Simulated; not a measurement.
Clean, relaxed (111) surface of Ta, space group Fm-3m (No. 225) (top face towards +c; atoms held fixed, by place in the list: 1, 2, 3, 4, 5, 6, 7, 8):

```
CELL_PARAMETERS angstrom
5.91368 0.00000 0.00000
-2.95684 5.12140 0.00000
0.00000 0.00000 24.24275
ATOMIC_POSITIONS crystal
Ta 0.33333 0.16667 0.35062
Ta 0.33333 0.66667 0.35062
Ta 0.83333 0.16667 0.35062
Ta 0.83333 0.66667 0.35062
Ta 0.66667 0.33333 0.45021
Ta 0.66667 0.83333 0.45021
Ta 0.16667 0.33333 0.45021
Ta 0.16667 0.83333 0.45021
Ta 0.00000 0.50000 0.55011
Ta 0.00000 0.00000 0.55011
Ta 0.50000 0.50000 0.55011
Ta 0.50000 0.00000 0.55011
Ta 0.33333 0.66667 0.65022
Ta 0.33333 0.16667 0.65022
Ta 0.83333 0.66667 0.65022
Ta 0.83333 0.16667 0.65022
```

Theory: DFT PBE+D3(BJ), scalar-relativistic, plane waves, PAW. Settings: cutoff 420 eV, Γ-centred mesh 6×6×1 on the computed 16-atom cell, Gaussian smearing of 0.10 eV; no spin polarisation. A dipole correction removes the field between periodic images along c.

With the adsorbate the run is spin-polarised, so any moments that the slab's own atoms take up count into E_ads.

Ru (atom) is put at the top (Ta) at (0.33, 0.67) site, one adsorbate per 30.3 Å², and relaxed. The adsorption energy is E(slab + adsorbate) − E(slab) − E(free adsorbate, spin-polarised where open-shell). Heights count from the highest slab atom after relaxation. Bonded neighbours lie within 1.25 times the sum of covalent radii (1.35 for H) and, on that scale, within 12 % of the closest. With the adsorbate the cell is lengthened along c to keep the vacuum.

(1) How strongly does it bind, and where does its anchoring atom end?

(2) How high does its anchoring atom sit over the highest slab atom, and what is the shortest contact with the surface?

(3) The clean face has a work function of 4.67 eV. How does the adsorbate change it?

Each end is the local minimum or symmetric point that its start leads to. This isn't the usual crystal structure of Ta. The slab is only 7.2 Å thick, so the energies aren't converged with thickness.

Answers

(1) -6.02 eV; at (0.33, 0.67), 1 bonded neighbour (Ta).

(2) 1.55 Å; Ru–Ta 2.20 Å.

(3) By -0.29 eV.

Cost: 3 runs of about 2.1 core-hours in all, on Arm Neoverse V2 (shared hosts).